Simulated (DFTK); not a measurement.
DyN: single point with PBE

The system is DyN.

```
Dy N
1.0
     0.00000    2.45250    2.45250
     2.45250    0.00000    2.45250
     2.45250    2.45250    0.00000
Dy N
1 1
Direct
  0.00000 0.00000 0.00000
  0.50000 0.50000 0.50000
```

- Program: DFTK 0.8.2
- Task: single point
- Functional: PBE
- Potentials or basis: dojo.nc.sr.pbe.v0_4_1.standard.upf (PBE) for N; PseudoDojo 0.4 nc-sr-04-3plus (PBE, 4f in the core) for Dy
- Cutoff: 1143 eV
- k mesh: 9 × 9 × 9
- Occupations: fermi-dirac, width 0.05 eV
- Spin: no spin polarisation
- Valence electrons: Dy 11, N 5
- SCF tolerance on the density: 1e-06

```
Band gap on the k mesh : 0.09 eV, indirect (least direct gap 0.48 eV)
```

Levels at points of the mesh, in eV from the valence-band top:
| k point | band 4 | band 5 | band 6 | band 7 | band 8 | band 9 | band 10 | band 11 | band 12 | band 13 |
| --- | --- | --- | --- | --- | --- | --- | --- | --- | --- | --- |
| (0.00, 0.00, 0.00) | -21.18 | -13.09 | 0.00 | 0.00 | 0.00 | 3.13 | 3.13 | 3.13 | 3.71 | 5.31 |

Wall time 88 s on 1 thread of AMD EPYC 9R45 96-Core Processor (Zen 5) (shared host), peak memory 1.7 GiB.

Caveat: spin-orbit coupling is left out, which moves the levels of the heavy elements; an odd mesh through Γ misses points on the zone boundary, where band edges often lie; the 4f electrons are frozen in the core as for a trivalent ion, so they carry no moment and show no levels. A hybrid or GW would open this gap; PBE tends to underestimate it.
